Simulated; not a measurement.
# BeSe (F-43m): relaxation followed by a look at the electronic structure

A script is to give a relaxation followed by a look at the electronic structure; the system is BeSe (F-43m).

Program: an electronic-structure code, driven from Python. Level of theory: DFT LDA, plane waves, PAW. These are calculated values, not measurements.

## Step 1: The system

Symmetry: F-43m, No. 216, cubic system. The conventional cell has a = 5.070 Å, b = 5.070 Å, c = 5.070 Å, α = 90.00°, β = 90.00°, γ = 90.00°. Be (site symmetry -43m) is surrounded by 4 Se at 2.20 Å. Around Se (site symmetry -43m) lie 4 Be at 2.20 Å.

The script holds or builds the structure itself.

## Step 2: Script

bese.py

```python
"""From the given cell of BeSe to a relaxed cell, its gap and its density of states."""

import dft
import numpy as np
from pymatgen.core import Lattice, Structure
from pymatgen.io.ase import AseAtomsAdaptor


def count_gap(report):
    # lowest empty less highest filled band, counting bands; zero where they overlap
    return max(report.get("gap_by_band_count_ev") or 0.0, 0.0)


def configured(crystal, spacing):
    return (
        crystal.calculation()
        .functional("lda")
        .pseudopotentials("paw")
        .occupations("fixed")
        .kpoints(spacing=spacing)
    )


def main() -> None:
    pmg_structure = Structure(
        Lattice([(0.0, 2.535, 2.535), (2.535, 0.0, 2.535), (2.535, 2.535, 0.0)]),
        ["Be", "Se"],
        [
            (0.0, 0.0, 0.0),
            (0.25, 0.25, 0.25),
        ],
    )
    xtal = dft.Crystal.from_ase(AseAtomsAdaptor.get_atoms(pmg_structure))

    relaxed = configured(xtal, 0.4).relax(cell=True, force_tolerance=0.01, max_steps=40).checkpoint(write="relax.run", compress=False).run()
    cell = np.asarray(relaxed.lattice.cell_ang)
    print("relaxed edges (A):", np.linalg.norm(cell, axis=1).round(4), " volume:", round(abs(np.linalg.det(cell)), 3), "A^3")
    for site in relaxed.lattice.sites:
        print(" ", site.symbol, np.round(site.position_frac, 4) + 0.0)

    final = dft.Crystal.from_checkpoint("relax.run")
    done = configured(final, 0.3).functional("lda").stress().band_table().density_of_states(energy_step=0.05).run()
    summary = done.report
    dos = done.density_of_states()
    print(f"pressure at the relaxed cell {np.trace(summary['stress_gpa']) / 3:.3f} GPa, gap by band count {count_gap(summary):.3f} eV")
    if count_gap(summary) == 0:
        print("states/eV at the Fermi level:", round(float(np.interp(dos.fermi_ev, dos.energies_ev, dos.spin_summed_g_bin_mean_per_ev)), 3))


if __name__ == "__main__":
    main()
```

## Step 3: The input behind the calls

The engine receives this input (first run):

```yaml
crystal:
  lattice:
    - [0.0, 2.535, 2.535]
    - [2.535, 0.0, 2.535]
    - [2.535, 2.535, 0.0]
  atoms:
    - { symbol: Be, position: [0.0, 0.0, 0.0] }
    - { symbol: Se, position: [0.25, 0.25, 0.25] }
kpoints:
  mp_grid:
    kspacing: 0.4
hamiltonian:
  xc: lda
  pseudopotentials:
    kind: paw
scf:
  occupations:
    method: fixed
relax:
  f_tol: 0.01
  max_steps: 40
  cell: {}
checkpoint:
  write: relax.run
  compress: false
```

## Step 4: Running it

Launch:

```sh
> python bese.py
```

Output:

```text
DeckWarning: basis.ecutwfc = 420 eV, auto-derived from the records' recommended cutoffs: set by Be (normal level)
relaxed edges (A): [3.5938 3.5938 3.5938]  volume: 32.82 A^3
  Be [0. 0. 0.]
  Se [0.25 0.25 0.25]
DeckWarning: crystal.checkpoint: the structure is that of relax.run, a `relax` run, at its step 3: its result, under lda at a charge of 0 e; 2 atoms read, 0 with a starting moment [...]
pressure at the relaxed cell -0.040 GPa, gap by band count 2.403 eV
```

(Warnings from the package without file and line, shortened.)

Run time: 5.1 s. Hardware: 1 thread of Arm Neoverse V1, shared host; peak memory 0.42 GiB.

## Step 5: What changed from run to run

The engine's inputs for the other runs:

Run 2, against run 1:

```diff
@@ -3,3 +3,3 @@
-    - [0.0, 2.535, 2.535]
-    - [2.535, 0.0, 2.535]
-    - [2.535, 2.535, 0.0]
+    - [1.12098184723703e-33, 2.5411921882507866, 2.5411921882507866]
+    - [2.5411921882507866, 5.401094354869326e-33, 2.5411921882507866]
+    - [2.5411921882507866, 2.5411921882507866, 6.700414223257702e-33]
@@ -7,2 +7,2 @@
-    - { symbol: Be, position: [0.0, 0.0, 0.0] }
-    - { symbol: Se, position: [0.25, 0.25, 0.25] }
+    - { symbol: Be, position: [-6.710998491290172e-34, 7.217488943463015e-34, 8.357092460851913e-34] }
+    - { symbol: Se, position: [0.25000000000000006, 0.25000000000000006, 0.25000000000000006] }
@@ -11 +11 @@
-    kspacing: 0.4
+    kspacing: 0.3
@@ -19,7 +19,5 @@
-relax:
-  f_tol: 0.01
-  max_steps: 40
-  cell: {}
-checkpoint:
-  write: relax.run
-  compress: false
+output:
+  dos:
+    de: 0.05
+  stress: true
+  eigenvalues: true
```

Lines on the test bed's own set-up are left out of the output.

## Step 6: The engine's runs

One row for each of the 2 runs:

```
run   kind of run  k spacing  energy from run 2 (meV/atom)  final volume (Å³/atom)  pressure (GPa)  gap on the mesh (eV)  SCF cycles in all  CPU time (s)
  1    relaxation        0.4                          2.24                   16.41            0.00                  2.40                 16           2.3
  2  single point        0.3                          0.00                   16.41           -0.04                  2.40                  6           1.5
```

## Step 7: Path of the relaxation of run 1

Step by step:

```
step  energy from step 1 (eV/cell)  largest force component (eV/Å)  pressure (GPa)  volume (Å³)
   1                        0.0000                          0.0000            0.62        32.58
   2                       -0.0004                          0.0000            0.15        32.76
   3                       -0.0004                          0.0000            0.00        32.82
   4                       -0.0005                          0.0000            0.00        32.82
```

Step 1 is the start. Step 4 repeats the geometry before it on a plane-wave basis chosen anew for that cell, so its energy need not be comparable with the rows above.

Lengths and angles in the start's conventional setting:

|  | before | after | change |
| --- | --- | --- | --- |
| a (Å) | 5.070 | 5.082 | +0.2 % |
| b (Å) | 5.070 | 5.082 | +0.2 % |
| c (Å) | 5.070 | 5.082 | +0.2 % |
| volume (Å³/atom) | 16.29 | 16.41 | +0.7 % |
| shortest distance (Å) | 2.195 | 2.201 | +0.2 % |
| space group (0.01 Å) | F-43m | F-43m | same |

The run keeps the 24 symmetry operations of the start, so it could not have lowered the symmetry.

## Step 8: The density of states that the run wrote

From dos.tsv among the run's results (run 2), states per cell in windows of 2 eV from the Fermi level (on a coarse mesh the curve is spiky, and it ends where the bands solved end):

```
from  to  states
 -10  -8    0.00
  -8  -6    0.00
  -6  -4    1.68
  -4  -2    2.56
  -2   0    1.76
   0   2    0.00
   2   4    0.35
   4   6    2.44
   6   8    2.81
```

## Step 9: Results

```
                                                  quantity                                                                      value
                                             runs compared                                                                          2
                          moves of the relaxation of run 1                                                                          2
energy gained in run 1 (ahead of the last change of basis)                                                               0.2 meV/atom
                     last largest force component of run 1                                                                0.0000 eV/Å
                        relaxed conventional cell of run 1  a = 5.082 Å, b = 5.082 Å, c = 5.082 Å, α = 90.00°, β = 90.00°, γ = 90.00°
                           space group at the end of run 1                                                                      F-43m
```

What this shows: In run 1, over 2 moves the cell grew by 0.7 % in volume, and the space group stayed F-43m. The crystal has a gap of about 2.40 eV on the mesh; bins of finite width blur the band edges. Where the second run takes another functional or mesh than the relaxation, its pressure isn't zero; pressure is positive in compression. The computed bands are complete only to about 5.0 eV above the Fermi level; beyond that the density of states is undercounted.
